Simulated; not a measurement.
## Na2S: the effect of target pressure

Na2S:

```
S Na
1.0
     0.00000    3.27350    3.27350
     3.27350    0.00000    3.27350
     3.27350    3.27350    0.00000
S Na
1 2
Direct
  0.00000 0.00000 0.00000
  0.75000 0.75000 0.75000
  0.25000 0.25000 0.25000
```

Alike in all runs:

| Property | Result |
| --- | --- |
| Program | unnamed code |
| Task | relaxation of cell and atoms |
| Functional | PBEsol |
| Potentials or basis | all-electron LAPW, scalar-relativistic |
| Basis error allowed | 0.002 eV/atom |
| k mesh | 7 × 7 × 7 |
| Occupations | fermi-dirac, width 0.05 eV |
| Spin | no spin polarisation |

Each run relaxes the cell or the atoms first.

```tsv
target pressure	relaxed volume (Å³/atom)	gap on the mesh (eV)
0 GPa	?	?
5 GPa	20.14	2.87
10 GPa	18.50	3.20
20 GPa	16.45	3.70
30 GPa	15.14	3.81
```

What does the run with target pressure 0 GPa give?

Relaxed volume 22.90 Å³/atom; gap on the mesh 2.43 eV.

Worked out: In Murnaghan's law V^(-B') rises as a straight line in P. The other rows fit best with B' = 3.6, V0 = 22.79 Å³/atom and B0 = 32 GPa, which gives 22.79 Å³/atom at 0 GPa, against the run's 22.90. A parabola through the other rows of the gap on the mesh, of slope 0.0976 eV per GPa there, extrapolates to 2.41 eV, against the run's 2.43.

Caveats: an odd mesh through Γ misses points on the zone boundary, where band edges often lie; the volume moved by over 15 % (some runs).

Timing: 5 timed runs behind this (PBEsol cell relaxation; inputs of 3 atoms) took 3.8 to 6.7 s of wall time each (median 5.6 s), on 2 threads of Intel Xeon Platinum 8488C (Sapphire Rapids). Launch command: `dft run input.yaml --threads 2 --pin off --max-ram 8192MiB --backend cpu --events-out ev --progress --plain --runs-dir out`. The hosts were shared, and the program was a development build.
